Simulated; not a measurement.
Structures of TiPd: which is lowest?

Plane-wave DFT with scalar-relativistic PAW potentials, cutoff 500 eV, Γ-centred meshes chosen by cell and gap, Gaussian smearing with energies taken to zero width. Every cell was relaxed (cell and atoms) in a run of its own, within the symmetry of its start. Functional: r2SCAN.

Relaxed structures (starts from databases or built by putting these elements on another compound's sites):
A. Pmma, 4 atoms in the computed cell, a = 4.567 Å, b = 2.774 Å, c = 4.874 Å; sites (symmetry × multiplicity) Ti mm2 × 2, Pd mm2 × 2; start: database
B. Pm-3m, 2 atoms in the computed cell, a = 3.155 Å; sites (symmetry × multiplicity) Ti m-3m × 1, Pd m-3m × 1; start: database
C. P4/mmm, 2 atoms in the computed cell, a = 2.824 Å, c = 3.838 Å; sites (symmetry × multiplicity) Ti 4/mmm × 1, Pd 4/mmm × 1; start: database

Q: Rank them by energy. Could pressure change the order?

A:
| structure | group | E − E(lowest) (meV/atom) | V (Å³/atom) | gap on mesh (eV) |
| --- | --- | --- | --- | --- |
| A | Pmma | 0.0 | 15.44 | 0.00 |
| C | P4/mmm | 19.6 | 15.30 | 0.00 |
| B | Pm-3m | 88 | 15.71 | 0.00 |

A is lowest, 20 meV/atom under C. The two lowest differ in volume by under 3 %, too little for a first-order estimate of what pressure does to that pair (other pairs aren't weighed here); with rigid cells even 3 % in favour of the higher one would need about 7 GPa. Other structures may lie lower than all of these, and vibrations aren't counted.

Cost: 3 timed runs behind this (r2SCAN cell relaxation; inputs of 2 to 4 atoms) took 37 s to 1.8 min of wall time each, on one thread of AMD EPYC 9R45 (Zen 5) or Arm Neoverse V2 (where recorded). Launch command of the longest: `dft run input.yaml --threads 1 --pin off --max-ram 1331MiB --backend cpu --events-out ev --progress --plain --runs-dir out`. Some hosts were shared with other jobs. The program was a development build.
